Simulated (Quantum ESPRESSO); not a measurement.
Here is a Quantum ESPRESSO 7.5 calculation.

pw.in

```
&CONTROL
  calculation = 'scf'
  prefix = 'pwscf'
  outdir = './tmp'
  pseudo_dir = './pseudo'
  tprnfor = .true.
  tstress = .true.
  disk_io = 'low'
/
&SYSTEM
  ibrav = 0
  celldm(1) = 8
  nat = 4
  ntyp = 3
  ecutwfc = 70
  nbnd = 36
  input_dft = 'r2scan'
  occupations = 'smearing'
  smearing = 'fd'
  degauss = 0.00367493
  nosym = .true.
/
&ELECTRONS
  conv_thr = 1d-08
  electron_maxstep = 120
  mixing_beta = 0.5
/
ATOMIC_SPECIES
Se    78.9710 Se_ONCV_PBE-1.2.upf
Zn    65.3800 Zn_ONCV_PBE-1.2.upf
S     32.0600 S_ONCV_PBE-1.2.upf
CELL_PARAMETERS alat
  0.9234352357429   0.0000000000000   0.0000000000000
  0.0000000000000   0.9234352357429   0.0000000000000
  0.0000000000000   0.0000000000000   1.3044106554062
ATOMIC_POSITIONS crystal
Se     0.0000000000    0.0000000000    0.5000000000
Zn     0.0000000000    0.5000000000    0.2369363700
Zn     0.5000000000    0.0000000000    0.7630636300
S      0.5000000000    0.5000000000    0.0000000000
K_POINTS automatic
5 5 4 0 0 0
```

Contents of bands.in:

```
&CONTROL
  calculation = 'bands'
  prefix = 'pwscf'
  outdir = './tmp'
  pseudo_dir = './pseudo'
  disk_io = 'low'
  verbosity = 'high'
/
&SYSTEM
  ibrav = 0
  celldm(1) = 8
  nat = 4
  ntyp = 3
  ecutwfc = 70
  nbnd = 36
  input_dft = 'r2scan'
  occupations = 'smearing'
  smearing = 'fd'
  degauss = 0.00367493
  nosym = .true.
/
&ELECTRONS
  conv_thr = 1d-08
  electron_maxstep = 120
  mixing_beta = 0.5
  diago_full_acc = .true.
  startingwfc = 'random'
/
ATOMIC_SPECIES
Se    78.9710 Se_ONCV_PBE-1.2.upf
Zn    65.3800 Zn_ONCV_PBE-1.2.upf
S     32.0600 S_ONCV_PBE-1.2.upf
CELL_PARAMETERS alat
  0.9234352357429   0.0000000000000   0.0000000000000
  0.0000000000000   0.9234352357429   0.0000000000000
  0.0000000000000   0.0000000000000   1.3044106554062
ATOMIC_POSITIONS crystal
Se     0.0000000000    0.0000000000    0.5000000000
Zn     0.0000000000    0.5000000000    0.2369363700
Zn     0.5000000000    0.0000000000    0.7630636300
S      0.5000000000    0.5000000000    0.0000000000
K_POINTS crystal
60
 0.0000000000  0.0000000000  0.0000000000 1
 0.0000000000  0.0833333333  0.0000000000 1
 0.0000000000  0.1666666667  0.0000000000 1
 0.0000000000  0.2500000000  0.0000000000 1
 0.0000000000  0.3333333333  0.0000000000 1
 0.0000000000  0.4166666667  0.0000000000 1
 0.0000000000  0.5000000000  0.0000000000 1
 0.0833333333  0.5000000000  0.0000000000 1
 0.1666666667  0.5000000000  0.0000000000 1
 0.2500000000  0.5000000000  0.0000000000 1
 0.3333333333  0.5000000000  0.0000000000 1
 0.4166666667  0.5000000000  0.0000000000 1
 0.5000000000  0.5000000000  0.0000000000 1
 0.4444444444  0.4444444444  0.0000000000 1
 0.3888888889  0.3888888889  0.0000000000 1
 0.3333333333  0.3333333333  0.0000000000 1
 0.2777777778  0.2777777778  0.0000000000 1
 0.2222222222  0.2222222222  0.0000000000 1
 0.1666666667  0.1666666667  0.0000000000 1
 0.1111111111  0.1111111111  0.0000000000 1
 0.0555555556  0.0555555556  0.0000000000 1
 0.0000000000  0.0000000000  0.0000000000 1
 0.0000000000  0.0000000000  0.1250000000 1
 0.0000000000  0.0000000000  0.2500000000 1
 0.0000000000  0.0000000000  0.3750000000 1
 0.0000000000  0.0000000000  0.5000000000 1
 0.0000000000  0.0833333333  0.5000000000 1
 0.0000000000  0.1666666667  0.5000000000 1
 0.0000000000  0.2500000000  0.5000000000 1
 0.0000000000  0.3333333333  0.5000000000 1
 0.0000000000  0.4166666667  0.5000000000 1
 0.0000000000  0.5000000000  0.5000000000 1
 0.0714285714  0.5000000000  0.5000000000 1
 0.1428571429  0.5000000000  0.5000000000 1
 0.2142857143  0.5000000000  0.5000000000 1
 0.2857142857  0.5000000000  0.5000000000 1
 0.3571428571  0.5000000000  0.5000000000 1
 0.4285714286  0.5000000000  0.5000000000 1
 0.5000000000  0.5000000000  0.5000000000 1
 0.4500000000  0.4500000000  0.5000000000 1
 0.4000000000  0.4000000000  0.5000000000 1
 0.3500000000  0.3500000000  0.5000000000 1
 0.3000000000  0.3000000000  0.5000000000 1
 0.2500000000  0.2500000000  0.5000000000 1
 0.2000000000  0.2000000000  0.5000000000 1
 0.1500000000  0.1500000000  0.5000000000 1
 0.1000000000  0.1000000000  0.5000000000 1
 0.0500000000  0.0500000000  0.5000000000 1
 0.0000000000  0.0000000000  0.5000000000 1
 0.0000000000  0.5000000000  0.0000000000 1
 0.0000000000  0.5000000000  0.1250000000 1
 0.0000000000  0.5000000000  0.2500000000 1
 0.0000000000  0.5000000000  0.3750000000 1
 0.0000000000  0.5000000000  0.5000000000 1
 0.5000000000  0.5000000000  0.0000000000 1
 0.5000000000  0.5000000000  0.1000000000 1
 0.5000000000  0.5000000000  0.2000000000 1
 0.5000000000  0.5000000000  0.3000000000 1
 0.5000000000  0.5000000000  0.4000000000 1
 0.5000000000  0.5000000000  0.5000000000 1
```

Potentials or basis: SG15 PBE 1.2.

Run with:

```console
$ OMP_NUM_THREADS=1 mpirun -n 4 pw.x -nk 2 -in pw.in > pw.out
$ OMP_NUM_THREADS=1 mpirun -n 4 pw.x -nk 4 -in bands.in > bands.out
```

(1) Predict the largest force.

(2) What does it give for the band gap on the k mesh?

(3) Predict the pressure.

(4) Estimate the band gap along the path.

## Answers

(1) 0.070 eV/Å.

(2) 2.10 eV, direct.

(3) 0.7 GPa.

(4) 2.10 eV, direct.

Caveat: the potentials were made for another functional, which shifts forces and pressure.

Time and hardware: the r2SCAN band structure behind this (4 atoms in its input) took 4.8 min (wall time) on 4 MPI ranks of Arm Neoverse V1. The host was shared with other jobs.
